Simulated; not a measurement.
Wanted: the native input for a run.

```
Task                  : relaxation of cell and atoms
Functional            : r2SCAN
Potentials or basis   : built-in PAW
Cutoff                : 500 eV (not typed: the program's choice for these potentials)
k mesh                : 9 × 9 × 9
Occupations           : fermi-dirac, width 0.05 eV
Spin                  : no spin polarisation
Target pressure       : 10 GPa
Target pressure (GPa) : 10
```

AsP:

```
As P
1.0
     1.84263    1.06384    3.32627
    -1.84263    1.06384    3.32627
     0.00000   -2.12769    3.32627
As P
1 1
Direct
  0.77252 0.77252 0.77252
  0.22748 0.22748 0.22748
```

The cell comes from a database or a generator and needn't be the stable form of this composition.

The input as run:

input.yaml

```yaml
crystal:
  lattice:
    - [1.8426322155, 1.0638442056, 3.3262746275]
    - [-1.8426322155, 1.0638442056, 3.3262746275]
    - [0.0, -2.1276884113, 3.3262746275]
  atoms:
    - { symbol: As, position: [0.772523, 0.772523, 0.772523] }
    - { symbol: P, position: [0.227477, 0.227477, 0.227477] }
hamiltonian:
  xc: r2scan
  pseudopotentials: { kind: paw }
kpoints:
  mp_grid: { grid: [9, 9, 9] }
scf:
  occupations: { method: fermi_dirac, width: 0.05 }
output:
  forces: true
  stress: true
  eigenvalues: true
  write_density: true
  write_potential: true
  elf: true
  volumetric_format: npy
relax:
  f_tol: 0.01
  max_steps: 40
  cell: { stress_tol: 0.05, p_target: 10.0 }
```

Potentials or basis: built-in PAW.

Run with:

```bash
$ dft run input.yaml --threads 2 --pin off --max-ram 5632MiB --backend cpu --events-out ev --progress --plain --runs-dir out
```

It gave:

```
Relaxed volume                                         : 16.71 Å³/atom
Relaxed cell                                           : a = 3.677 Å, b = 3.677 Å, c = 3.677 Å, α = 57.85°, β = 57.85°, γ = 57.85°
Space group after relaxing (to 0.05 Å)                 : R3m (No. 160)
Energy change on relaxing (the enthalpy is what falls) : +67.3 meV/atom
Ionic steps                                            : 6
Pressure after relaxing                                : 10.0 GPa
Largest force after relaxing                           : 0.009 eV/Å
Band gap on the k mesh                                 : none (metal or under the smearing width)
```

Caveat: the plane-wave basis is chosen anew once the cell has moved, so the energies of steps on either side of that aren't comparable; the PAW data sets come from PBE, with cores solved anew for the run's functional, which leaves a small shift of forces and pressure.

Run time: 42 s on 2 threads of Arm Neoverse V1, with other jobs on the host, peak memory 0.51 GiB.
